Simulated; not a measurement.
## Relaxing Al₃Pd₂

Computed with DFT PBEsol, scalar-relativistic, plane waves, PAW. Settings: 420 eV cutoff, 12×12×8 k-mesh, Gaussian smearing of 0.10 eV, no spin polarisation.

What was changed in Al3Ni2: Ni → Pd on all its sites, cell and atoms relaxed.

Command:

```bash
dft run input.yaml --threads 1 --pin off --max-ram 2560MiB --backend cpu --events-out ev --progress --plain --runs-dir out
```

Input:

```yaml
crystal:
  lattice:
    - [4.2233151506, 0.0, 0.0]
    - [-2.1116575753, 3.6574982086, 0.0]
    - [0.0, 0.0, 5.1109130251]
  atoms:
    - { symbol: Al, position: [0.0, 0.0, 0.0] }
    - { symbol: Al, position: [0.3333333333, 0.6666666667, 0.6460334383] }
    - { symbol: Al, position: [0.6666666667, 0.3333333333, 0.3539665617] }
    - { symbol: Pd, position: [0.3333333333, 0.6666666667, 0.1559200655] }
    - { symbol: Pd, position: [0.6666666667, 0.3333333333, 0.8440799345] }
basis:
  ecutwfc: 420
kpoints:
  mp_grid: { grid: [12, 12, 8] }
hamiltonian:
  xc: pbesol
scf:
  occupations: { method: gaussian, width: 0.1 }
output:
  forces: true
  stress: true
  eigenvalues: true
relax:
  adjacent_minimum: "off"
  f_tol: 0.01
  max_steps: 60
  cell: { stress_tol: 0.1 }
```

F is the free energy. Steps run on the plane waves of an earlier cell, but the last one, and at times one on the way, on a freshly chosen basis, so a repeated geometry can differ a little in energy.

Steps:

```json
{"step": "1", "F − F(1) (eV)": "0.0000", "largest force component (eV/Å)": "0.053", "V (Å³/atom)": "15.789", "P (GPa)": "-0.03"}
{"step": "2", "F − F(1) (eV)": "-0.0039", "largest force component (eV/Å)": "0.021", "V (Å³/atom)": "15.771", "P (GPa)": "0.05"}
{"step": "3", "F − F(1) (eV)": "-0.0041", "largest force component (eV/Å)": "0.003", "V (Å³/atom)": "15.777", "P (GPa)": "-0.01"}
{"step": "4", "F − F(1) (eV)": "-0.0041", "largest force component (eV/Å)": "0.003", "V (Å³/atom)": "15.777", "P (GPa)": "-0.01"}
```

Relaxed structure:

```yaml
crystal:
  lattice:
    - [4.20730, 0.00000, 0.00000]
    - [-2.10365, 3.64363, 0.00000]
    - [0.00000, 0.00000, 5.14579]
  atoms:
    - { symbol: Al, position: [0.00000, 0.00000, 0.00000] }
    - { symbol: Al, position: [0.33333, 0.66667, 0.64535] }
    - { symbol: Al, position: [0.66667, 0.33333, 0.35465] }
    - { symbol: Pd, position: [0.33333, 0.66667, 0.15568] }
    - { symbol: Pd, position: [0.66667, 0.33333, 0.84432] }
```

Symmetry: P-3m1, No. 164, trigonal system. Conventional cell: a = 4.207 Å, b = 4.207 Å, c = 5.146 Å, α = 90.00°, β = 90.00°, γ = 120.00°. Al (site symmetry -3m) is surrounded by 6 Pd at 2.56 Å. Al (site symmetry 3m) has 5 Pd at 2.52 to 2.64 Å and 3 Al at 2.85 Å as nearest neighbours. Around Pd (site symmetry 3m) lie 8 Al at 2.52 to 2.64 Å.

The run converged. The run took 57 s on 1 thread of Oxide Virtual Turin-like Processor (Zen 5) (shared host), peak memory 0.55 GiB.